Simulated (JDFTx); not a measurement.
# Sn (Fd-3m) in JDFTx: equation of state

Aim: energy against volume of Sn in PBE, for its equilibrium volume and stiffness.

Everything below comes from runs of JDFTx 1.7.0 (patched build). Logs are shortened: lines on timing, memory, paths and dates and some standing lists are left out, and cuts for length are marked. The log counts tension as positive stress, the text compression.

## 1. The structure

Symmetry: Fd-3m, No. 227, cubic system. The conventional cell has a = 6.467 Å, b = 6.467 Å, c = 6.467 Å, α = 90.00°, β = 90.00°, γ = 90.00°. Sn (site symmetry -43m) has 4 Sn at 2.80 Å as nearest neighbours.

This isn't the form of Sn at room conditions, which is tetragonal (white tin).

## 2. Equation of state, PBE, 31.77 Å³/atom (volume scaled by 0.94)

Input file Sn.in:

```
lattice \
    0.0000000000     5.9854007813     5.9854007813 \
    5.9854007813     0.0000000000     5.9854007813 \
    5.9854007813     5.9854007813     0.0000000000
coords-type Lattice
ion Sn     0.7500000000     0.7500000000     0.7500000000 1
ion Sn     0.5000000000     0.5000000000     0.5000000000 1

ion-species pseudo/Sn.upf
elec-cutoff 36
elec-ex-corr gga-PBE
kpoint-folding 7 7 7
elec-smearing Fermi 0.0018374661
elec-n-bands 21
electronic-SCF nIterations 100 energyDiffThreshold 1e-08
electronic-minimize nIterations 30 energyDiffThreshold 1e-7
forces-output-coords Cartesian

dump-name run.$VAR
dump End Ecomponents EigStats BandEigs Kpoints Forces Stress ElecDensity Dtot KEdensity
```

Potentials or basis: PseudoDojo-SR-PBE-0.5-standard.

Started as:

```console
$ jdftx -c 1 -i Sn.in -o Sn.out
```

The log of the run:

```text
*************** JDFTx 1.7.0 (patched build) ***************

[... 9 lines left out ...]
---------- Initializing the Grid ----------
R =
[            0       5.9854       5.9854  ]
[       5.9854            0       5.9854  ]
[       5.9854       5.9854            0  ]
unit cell volume = 428.854
G =
[  -0.524876   0.524876   0.524876  ]
[   0.524876  -0.524876   0.524876  ]
[   0.524876   0.524876  -0.524876  ]
Minimum fftbox size, Smin = [  48  48  48  ]
Chosen fftbox size, S = [  48  48  48  ]

---------- Exchange Correlation functional ----------
Initalized PBE GGA exchange.
Initalized PBE GGA correlation.

---------- Setting up pseudopotentials ----------
Width of ionic core gaussian charges (only for fluid interactions / plotting) set to 0

Reading pseudopotential file 'pseudo/Sn.upf':
  'Sn' pseudopotential, 'PBE' functional
  Generated using ONCVPSP code by D. R. Hamann
  14 valence electrons, 3 orbitals, 6 projectors, 1001 radial grid points, with lMax = 2
    4D    l: 2   occupation: 10.0   eigenvalue: -0.949566
    5S    l: 0   occupation:  2.0   eigenvalue: -0.387678
    5P    l: 1   occupation:  2.0   eigenvalue: -0.135764
  Core radius for overlap checks: 2.33 bohrs.

Initialized 1 species with 2 total atoms.

Folded 1 k-points by 7x7x7 to 343 k-points.

---------- Setting up k-points, bands, fillings ----------
Reduced to 20 k-points under symmetry.
Computing the number of bands and number of electrons
Calculating initial fillings.
nElectrons:  28.000000   nBands: 21   nStates: 20

----- Setting up reduced wavefunction bases (one per k-point) -----
average nbasis = 4423.956 , ideal nbasis = 4424.431

---------- Setting up ewald sum ----------
Optimum gaussian width for ewald sums = 2.718465 bohr.
Real space sum over 1331 unit cells with max indices [  5  5  5  ]
Reciprocal space sum over 2197 terms with max indices [  6  6  6  ]

---------- Allocating electronic variables ----------
Initializing wave functions:  linear combination of atomic orbitals
Note: number of bands (21) exceeds available atomic orbitals (18)
Sn pseudo-atom occupations:   s ( 2 )  p ( 2 )  d ( 10 )
	FillingsUpdate:  mu: +0.337835486  nElectrons: 28.000000
LCAOMinimize: Iter:   0  F: -135.4019201602951057  |grad|_K:  6.895e-05  alpha:  1.000e+00
	FillingsUpdate:  mu: +0.338053941  nElectrons: 28.000000
LCAOMinimize: Iter:   1  F: -135.4019396268005266  |grad|_K:  4.662e-06  alpha:  9.293e-01  linmin: -7.791e-03  cgtest:  8.036e-02
LCAOMinimize: Encountered beta<0, resetting CG.
	FillingsUpdate:  mu: +0.338039404  nElectrons: 28.000000
LCAOMinimize: Iter:   2  F: -135.4019397182590012  |grad|_K:  3.313e-07  alpha:  9.542e-01  linmin:  2.068e-05  cgtest:  2.668e-04
	FillingsUpdate:  mu: +0.338040634  nElectrons: 28.000000
LCAOMinimize: Iter:   3  F: -135.4019397187117022  |grad|_K:  6.056e-09  alpha:  9.344e-01  linmin: -3.140e-03  cgtest:  1.907e-02
LCAOMinimize: Encountered beta<0, resetting CG.
LCAOMinimize: Converged (|Delta F|<1.000000e-06 for 2 iters).

-------- Electronic minimization -----------
Will mix electronic density at each iteration.
	FillingsUpdate:  mu: +0.338040634  nElectrons: 28.000000
	FillingsUpdate:  mu: +0.328235740  nElectrons: 28.000000
SCF: Cycle:  0   F: -135.436938057828115   dF: -3.500e-02   |Residual|: 4.442e-02   |deigs|: 1.133e-01
	FillingsUpdate:  mu: +0.330589647  nElectrons: 28.000000
SCF: Cycle:  1   F: -135.437408549018159   dF: -4.705e-04   |Residual|: 2.515e-02   |deigs|: 6.287e-03
	FillingsUpdate:  mu: +0.334361023  nElectrons: 28.000000
SCF: Cycle:  2   F: -135.437574133565761   dF: -1.656e-04   |Residual|: 4.898e-03   |deigs|: 3.321e-03
	FillingsUpdate:  mu: +0.335033811  nElectrons: 28.000000
SCF: Cycle:  3   F: -135.437590748599234   dF: -1.662e-05   |Residual|: 2.419e-03   |deigs|: 1.775e-03
	FillingsUpdate:  mu: +0.335337927  nElectrons: 28.000000
SCF: Cycle:  4   F: -135.437592862756560   dF: -2.114e-06   |Residual|: 9.754e-04   |deigs|: 1.976e-04
	FillingsUpdate:  mu: +0.335480551  nElectrons: 28.000000
SCF: Cycle:  5   F: -135.437593911352053   dF: -1.049e-06   |Residual|: 3.205e-04   |deigs|: 1.617e-04
	FillingsUpdate:  mu: +0.335529046  nElectrons: 28.000000
SCF: Cycle:  6   F: -135.437594006943840   dF: -9.559e-08   |Residual|: 1.273e-04   |deigs|: 8.044e-05
	FillingsUpdate:  mu: +0.335552838  nElectrons: 28.000000
SCF: Cycle:  7   F: -135.437594026755278   dF: -1.981e-08   |Residual|: 6.698e-05   |deigs|: 4.248e-05
	FillingsUpdate:  mu: +0.335551896  nElectrons: 28.000000
SCF: Cycle:  8   F: -135.437594031574889   dF: -4.820e-09   |Residual|: 1.178e-05   |deigs|: 2.288e-05
	FillingsUpdate:  mu: +0.335553000  nElectrons: 28.000000
SCF: Cycle:  9   F: -135.437594033232898   dF: -1.658e-09   |Residual|: 4.976e-06   |deigs|: 2.300e-05
SCF: Converged (|Delta E|<1.000000e-08 for 2 iters).

Setting wave functions to eigenvectors of Hamiltonian

# Stress tensor in Cartesian coordinates [Eh/a0^3]:
[ -0.000262283            0            0  ]
[            0 -0.000262283            0  ]
[            0            0 -0.000262283  ]

# Ionic positions in lattice coordinates:
ion Sn   0.750000000000000   0.750000000000000   0.750000000000000 1
ion Sn   0.500000000000000   0.500000000000000   0.500000000000000 1

# Forces in Cartesian coordinates:
force Sn  -0.000000000000000   0.000000000000000  -0.000000000000000 1
force Sn  -0.000000000000000   0.000000000000000  -0.000000000000000 1

# Energy components:
   Eewald =      -88.1989740729184888
       EH =       42.4432215334743930
     Eloc =     -117.0880619777912273
      Enl =      -44.5086762736874419
      Exc =      -44.1316984412250903
 Exc_core =       22.1696210857605962
       KE =       93.8770264177799731
-------------------------------------
     Etot =     -135.4375417286073002
       TS =        0.0000523046255931
-------------------------------------
        F =     -135.4375940332328980

IonicMinimize: Iter:   0  F: -135.437594033232898  |grad|_K:        nan
IonicMinimize: None of the convergence criteria satisfied after 0 iterations.

#--- Lowdin population analysis ---
# oxidation-state Sn +0.019 +0.019

Dumping 'run.eigStats' ...
	eMin: -0.475380 at state 19 ( [ +0.142857 +0.428571 -0.285714 ] spin 0 )
	HOMO: +0.328736 at state 0 ( [ +0.000000 +0.000000 +0.000000 ] spin 0 )
	mu  : +0.335553
	LUMO: +0.336232 at state 0 ( [ +0.000000 +0.000000 +0.000000 ] spin 0 )
	eMax: +0.738711 at state 19 ( [ +0.142857 +0.428571 -0.285714 ] spin 0 )
	HOMO-LUMO gap: +0.007496
	Optical gap  : +0.007496 at state 0 ( [ +0.000000 +0.000000 +0.000000 ] spin 0 )
Done!
[note: the HOMO, LUMO and gaps printed at the end count levels as full or empty at half filling, so they show a gap where a level is partly filled]
```

Wall time 62 s (1 thread of Arm Neoverse V2, shared host); peak memory 0.13 GiB.

What came out:

| Quantity | Value |
| --- | --- |
| Free energy | -3685.4447 eV |
| Pressure | 7.7 GPa |
| Band gap on the k mesh | none (metal or under the smearing width) |

## 3. Equation of state, PBE, 32.45 Å³/atom (volume scaled by 0.96)

Input file Sn.in:

```
lattice \
    0.0000000000     6.0275528798     6.0275528798 \
    6.0275528798     0.0000000000     6.0275528798 \
    6.0275528798     6.0275528798     0.0000000000
coords-type Lattice
ion Sn     0.7500000000     0.7500000000     0.7500000000 1
ion Sn     0.5000000000     0.5000000000     0.5000000000 1

ion-species pseudo/Sn.upf
elec-cutoff 36
elec-ex-corr gga-PBE
kpoint-folding 7 7 7
elec-smearing Fermi 0.0018374661
elec-n-bands 21
electronic-SCF nIterations 100 energyDiffThreshold 1e-08
electronic-minimize nIterations 30 energyDiffThreshold 1e-7
forces-output-coords Cartesian

dump-name run.$VAR
dump End Ecomponents EigStats BandEigs Kpoints Forces Stress
```

Potentials or basis: PseudoDojo-SR-PBE-0.5-standard.

Started as:

```console
$ jdftx -c 1 -i Sn.in -o Sn.out
```

Wall time 61 s (1 thread of Arm Neoverse V2, shared host); peak memory 0.13 GiB.

It converged, with:

| Item | Value |
| --- | --- |
| Free energy | -3685.5039 eV |
| Pressure | 6.3 GPa |
| Band gap on the k mesh | none (metal or under the smearing width) |

## 4. Equation of state, PBE, 33.13 Å³/atom (volume scaled by 0.98)

Sn.in, as its differences from that of step 3:

```diff
@@ -1,5 +1,5 @@
 lattice \
-    0.0000000000     6.0275528798     6.0275528798 \
-    6.0275528798     0.0000000000     6.0275528798 \
-    6.0275528798     6.0275528798     0.0000000000
+    0.0000000000     6.0691235237     6.0691235237 \
+    6.0691235237     0.0000000000     6.0691235237 \
+    6.0691235237     6.0691235237     0.0000000000
 coords-type Lattice
```

Started as:

```console
$ jdftx -c 1 -i Sn.in -o Sn.out
```

Run time: 61 s. Hardware: 1 thread of Arm Neoverse V2, shared host; peak memory 0.13 GiB.

It converged, with:

| Quantity | Value |
| --- | --- |
| Free energy | -3685.5518 eV |
| Pressure | 5.0 GPa |
| Band gap on the k mesh | none (metal or under the smearing width) |

## 5. Equation of state, PBE, 33.80 Å³/atom

Sn.in, as its differences from that of step 4:

```diff
@@ -1,5 +1,5 @@
 lattice \
-    0.0000000000     6.0691235237     6.0691235237 \
-    6.0691235237     0.0000000000     6.0691235237 \
-    6.0691235237     6.0691235237     0.0000000000
+    0.0000000000     6.1101323590     6.1101323590 \
+    6.1101323590     0.0000000000     6.1101323590 \
+    6.1101323590     6.1101323590     0.0000000000
 coords-type Lattice
```

Started as:

```console
$ jdftx -c 1 -i Sn.in -o Sn.out
```

Run time: 62 s. Hardware: 1 thread of Arm Neoverse V2, shared host; peak memory 0.13 GiB.

The run converged. Its results:

```yaml
Free_energy: -3685.5895 eV
Pressure: 3.9 GPa
Band_gap_on_the_k_mesh: none (metal or under the smearing width)
```

## 6. Equation of state, PBE, 34.48 Å³/atom (volume scaled by 1.02)

Sn.in, as its differences from that of step 5:

```diff
@@ -1,5 +1,5 @@
 lattice \
-    0.0000000000     6.1101323590     6.1101323590 \
-    6.1101323590     0.0000000000     6.1101323590 \
-    6.1101323590     6.1101323590     0.0000000000
+    0.0000000000     6.1505979911     6.1505979911 \
+    6.1505979911     0.0000000000     6.1505979911 \
+    6.1505979911     6.1505979911     0.0000000000
 coords-type Lattice
```

Potentials or basis: PseudoDojo-SR-PBE-0.5-standard.

Started as:

```console
$ jdftx -c 1 -i Sn.in -o Sn.out
```

The log of the run:

```text
*************** JDFTx 1.7.0 (patched build) ***************

[... 9 lines left out ...]
---------- Initializing the Grid ----------
R =
[            0       6.1506       6.1506  ]
[       6.1506            0       6.1506  ]
[       6.1506       6.1506            0  ]
unit cell volume = 465.352
G =
[  -0.510778   0.510778   0.510778  ]
[   0.510778  -0.510778   0.510778  ]
[   0.510778   0.510778  -0.510778  ]
Minimum fftbox size, Smin = [  48  48  48  ]
Chosen fftbox size, S = [  48  48  48  ]

---------- Exchange Correlation functional ----------
Initalized PBE GGA exchange.
Initalized PBE GGA correlation.

---------- Setting up pseudopotentials ----------
Width of ionic core gaussian charges (only for fluid interactions / plotting) set to 0

Reading pseudopotential file 'pseudo/Sn.upf':
  'Sn' pseudopotential, 'PBE' functional
  Generated using ONCVPSP code by D. R. Hamann
  14 valence electrons, 3 orbitals, 6 projectors, 1001 radial grid points, with lMax = 2
    4D    l: 2   occupation: 10.0   eigenvalue: -0.949566
    5S    l: 0   occupation:  2.0   eigenvalue: -0.387678
    5P    l: 1   occupation:  2.0   eigenvalue: -0.135764
  Core radius for overlap checks: 2.33 bohrs.

Initialized 1 species with 2 total atoms.

Folded 1 k-points by 7x7x7 to 343 k-points.

---------- Setting up k-points, bands, fillings ----------
Reduced to 20 k-points under symmetry.
Computing the number of bands and number of electrons
Calculating initial fillings.
nElectrons:  28.000000   nBands: 21   nStates: 20

----- Setting up reduced wavefunction bases (one per k-point) -----
average nbasis = 4800.446 , ideal nbasis = 4800.979

---------- Setting up ewald sum ----------
Optimum gaussian width for ewald sums = 2.793495 bohr.
Real space sum over 1331 unit cells with max indices [  5  5  5  ]
Reciprocal space sum over 2197 terms with max indices [  6  6  6  ]

---------- Allocating electronic variables ----------
Initializing wave functions:  linear combination of atomic orbitals
Note: number of bands (21) exceeds available atomic orbitals (18)
Sn pseudo-atom occupations:   s ( 2 )  p ( 2 )  d ( 10 )
	FillingsUpdate:  mu: +0.295758125  nElectrons: 28.000000
LCAOMinimize: Iter:   0  F: -135.4116425017282950  |grad|_K:  7.991e-05  alpha:  1.000e+00
	FillingsUpdate:  mu: +0.296050859  nElectrons: 28.000000
LCAOMinimize: Iter:   1  F: -135.4116683179455833  |grad|_K:  4.837e-06  alpha:  9.180e-01  linmin: -9.423e-03  cgtest:  1.112e-01
LCAOMinimize: Encountered beta<0, resetting CG.
	FillingsUpdate:  mu: +0.296040639  nElectrons: 28.000000
LCAOMinimize: Iter:   2  F: -135.4116684191205309  |grad|_K:  2.933e-07  alpha:  9.806e-01  linmin: -8.451e-04  cgtest:  3.072e-03
	FillingsUpdate:  mu: +0.296041855  nElectrons: 28.000000
LCAOMinimize: Iter:   3  F: -135.4116684194690095  |grad|_K:  6.271e-09  alpha:  9.170e-01  linmin: -3.353e-02  cgtest:  2.490e-01
LCAOMinimize: Encountered beta<0, resetting CG.
LCAOMinimize: Converged (|Delta F|<1.000000e-06 for 2 iters).

-------- Electronic minimization -----------
Will mix electronic density at each iteration.
	FillingsUpdate:  mu: +0.296041855  nElectrons: 28.000000
	FillingsUpdate:  mu: +0.284138001  nElectrons: 28.000000
SCF: Cycle:  0   F: -135.443338256828554   dF: -3.167e-02   |Residual|: 4.024e-02   |deigs|: 9.977e-02
	FillingsUpdate:  mu: +0.286104138  nElectrons: 28.000000
SCF: Cycle:  1   F: -135.443780023778032   dF: -4.418e-04   |Residual|: 2.331e-02   |deigs|: 6.031e-03
	FillingsUpdate:  mu: +0.289634088  nElectrons: 28.000000
SCF: Cycle:  2   F: -135.443942276964634   dF: -1.623e-04   |Residual|: 4.373e-03   |deigs|: 4.038e-03
	FillingsUpdate:  mu: +0.290304190  nElectrons: 28.000000
SCF: Cycle:  3   F: -135.443957491106261   dF: -1.521e-05   |Residual|: 2.061e-03   |deigs|: 1.480e-03
	FillingsUpdate:  mu: +0.290688768  nElectrons: 28.000000
SCF: Cycle:  4   F: -135.443959772200003   dF: -2.281e-06   |Residual|: 9.025e-04   |deigs|: 3.373e-04
	FillingsUpdate:  mu: +0.290819923  nElectrons: 28.000000
SCF: Cycle:  5   F: -135.443960741721781   dF: -9.695e-07   |Residual|: 2.492e-04   |deigs|: 1.522e-04
	FillingsUpdate:  mu: +0.290851003  nElectrons: 28.000000
SCF: Cycle:  6   F: -135.443960809646342   dF: -6.792e-08   |Residual|: 1.283e-04   |deigs|: 8.745e-05
	FillingsUpdate:  mu: +0.290874919  nElectrons: 28.000000
SCF: Cycle:  7   F: -135.443960830549514   dF: -2.090e-08   |Residual|: 5.312e-05   |deigs|: 7.053e-05
	FillingsUpdate:  mu: +0.290878770  nElectrons: 28.000000
SCF: Cycle:  8   F: -135.443960833716716   dF: -3.167e-09   |Residual|: 1.587e-05   |deigs|: 5.303e-05
	FillingsUpdate:  mu: +0.290879292  nElectrons: 28.000000
SCF: Cycle:  9   F: -135.443960834745070   dF: -1.028e-09   |Residual|: 3.890e-06   |deigs|: 4.616e-05
SCF: Converged (|Delta E|<1.000000e-08 for 2 iters).

Setting wave functions to eigenvectors of Hamiltonian

# Stress tensor in Cartesian coordinates [Eh/a0^3]:
[ -9.69042e-05            0            0  ]
[            0 -9.69042e-05            0  ]
[            0            0 -9.69042e-05  ]

# Ionic positions in lattice coordinates:
ion Sn   0.750000000000000   0.750000000000000   0.750000000000000 1
ion Sn   0.500000000000000   0.500000000000000   0.500000000000000 1

# Forces in Cartesian coordinates:
force Sn  -0.000000000000000   0.000000000000000   0.000000000000000 1
force Sn  -0.000000000000000   0.000000000000000  -0.000000000000000 1

# Energy components:
   Eewald =      -85.8300622296869307
       EH =       43.8560111629337825
     Eloc =     -120.8278436163261205
      Enl =      -44.5692885067586388
      Exc =      -44.0923325482924540
 Exc_core =       22.1696195329025372
       KE =       93.8500074326190088
-------------------------------------
     Etot =     -135.4438887726088012
       TS =        0.0000720621362759
-------------------------------------
        F =     -135.4439608347450701

IonicMinimize: Iter:   0  F: -135.443960834745070  |grad|_K:  1.346e-35
IonicMinimize: Converged (|grad|_K<1.000000e-04).

#--- Lowdin population analysis ---
# oxidation-state Sn +0.019 +0.019

Dumping 'run.eigStats' ...
	eMin: -0.508038 at state 19 ( [ +0.142857 +0.428571 -0.285714 ] spin 0 )
	HOMO: +0.282986 at state 1 ( [ +0.000000 +0.000000 +0.142857 ] spin 0 )
	mu  : +0.290879
	LUMO: +0.292876 at state 3 ( [ +0.000000 +0.000000 +0.428571 ] spin 0 )
	eMax: +0.677576 at state 19 ( [ +0.142857 +0.428571 -0.285714 ] spin 0 )
	HOMO-LUMO gap: +0.009891
	Optical gap  : +0.028856 at state 0 ( [ +0.000000 +0.000000 +0.000000 ] spin 0 )
Done!
[note: the HOMO, LUMO and gaps printed at the end count levels as full or empty at half filling, so they show a gap where a level is partly filled]
```

Wall time 61 s (1 thread of Arm Neoverse V2, shared host); peak memory 0.14 GiB.

What came out:

| Quantity | Value |
| --- | --- |
| Free energy | -3685.6179 eV |
| Pressure | 2.9 GPa |
| Band gap on the k mesh | none (metal or under the smearing width) |

## 7. Equation of state, PBE, 35.16 Å³/atom (volume scaled by 1.04)

Sn.in, as its differences from that of step 6:

```diff
@@ -1,5 +1,5 @@
 lattice \
-    0.0000000000     6.1505979911     6.1505979911 \
-    6.1505979911     0.0000000000     6.1505979911 \
-    6.1505979911     6.1505979911     0.0000000000
+    0.0000000000     6.1905380581     6.1905380581 \
+    6.1905380581     0.0000000000     6.1905380581 \
+    6.1905380581     6.1905380581     0.0000000000
 coords-type Lattice
```

Started as:

```console
$ jdftx -c 1 -i Sn.in -o Sn.out
```

It took 62 s on 1 thread of Arm Neoverse V2, shared host; peak memory 0.14 GiB.

The run converged. Its results:

```yaml
Free_energy: -3685.6382 eV
Pressure: 1.9 GPa
Band_gap_on_the_k_mesh: none (metal or under the smearing width)
```

## 8. Equation of state, PBE, 35.83 Å³/atom (volume scaled by 1.06)

Sn.in, as its differences from that of step 7:

```diff
@@ -1,5 +1,5 @@
 lattice \
-    0.0000000000     6.1905380581     6.1905380581 \
-    6.1905380581     0.0000000000     6.1905380581 \
-    6.1905380581     6.1905380581     0.0000000000
+    0.0000000000     6.2299693000     6.2299693000 \
+    6.2299693000     0.0000000000     6.2299693000 \
+    6.2299693000     6.2299693000     0.0000000000
 coords-type Lattice
```

Started as:

```console
$ jdftx -c 1 -i Sn.in -o Sn.out
```

Wall time 62 s (1 thread of Arm Neoverse V2, shared host); peak memory 0.14 GiB.

The run converged. Its results:

```yaml
Free_energy: -3685.6513 eV
Pressure: 1.1 GPa
Band_gap_on_the_k_mesh: none (metal or under the smearing width)
```

## 9. Equation of state, PBE

Potentials or basis: PseudoDojo-SR-PBE-0.5-standard.

This step only gathers the single runs of the series.

Results:

```yaml
Equilibrium_volume: "36.91 Å³/atom (rough: see the caveat)"
Bulk_modulus: 36 GPa (rough)
```

Energy against volume, from the lowest point:
| volume (Å³/atom) | energy (meV/atom) |
| --- | --- |
| 31.775 | 103.28 |
| 32.451 | 73.66 |
| 33.127 | 49.72 |
| 33.803 | 30.90 |
| 34.479 | 16.66 |
| 35.155 | 6.50 |
| 35.831 | 0.00 |

Caveat: the minimum lies near or beyond the end of the volumes run.
